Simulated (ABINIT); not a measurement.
Runs of ABINIT 10.8.3 (patched build) on CsI. It takes space group Pm-3m (No. 221, cubic). The conventional cell has a = 4.567 Å, b = 4.567 Å, c = 4.567 Å, α = 90.00°, β = 90.00°, γ = 90.00°. Cs (site symmetry m-3m) is surrounded by 8 I at 3.95 Å. I (site symmetry m-3m) is surrounded by 8 Cs at 3.95 Å. 

```tsv
task	level	potentials or basis	k mesh	cutoff (eV)	fine-grid cutoff	mesh quality	gap on the mesh (eV)	pressure (GPa)
single point	r2SCAN	JTH PAW PBE v2.0	8 × 8 × 8	653	1251.72 eV	not flagged	4.60	0.3
single point	PBEsol	JTH PAW PBE v2.0	4 × 4 × 4	544	1088.46 eV	not flagged	3.70	-0.5
band structure	BLYP	JTH PAW PBE v2.0	6 × 6 × 6	544	1088.46 eV	not flagged	(a)	1.9
single point	PBE	JTH PAW PBE v2.0	8 × 8 × 8	544	1088.46 eV	not flagged	3.88	0.7
single point	r2SCAN	JTH PAW PBE v2.0	2 × 2 × 2	653	1251.72 eV	coarse	4.52	(b)
single point	PBEsol	JTH PAW PBE v2.0	8 × 8 × 8	544	1088.46 eV	not flagged	3.70	-0.5
band structure	HCTH407	JTH PAW PBE v2.0	6 × 6 × 6	544	1088.46 eV	not flagged	4.45	3.0
```

Alike in all rows: no spin polarisation; cell as given; smearing fermi-dirac 0.05 eV.

Q: Estimate the missing entries.

A: (a) 3.94; (b) 1.2.

Caveats: some runs use coarse meshes; spin-orbit coupling is left out, which moves the levels of the heavy elements; the PAW data sets were made with another functional, which shifts forces and pressure a little (some runs).

A k mesh can miss the band edges, and the runs leave out spin-orbit coupling on Cs, I.

Wall times with 2 atoms in the input: PBEsol single point (2 runs), 9.8 to 26 s each; PBE single point, 23 s; HCTH407 band structure, 36 s; BLYP band structure, 37 s; r2SCAN single point (2 runs), 16 to 96 s each. They ran on one thread of Arm Neoverse V2. Launch command: `abinit run.abi > log 2>&1`. The times give a sense of scale, and aren't a controlled comparison. The hosts were shared with other jobs.
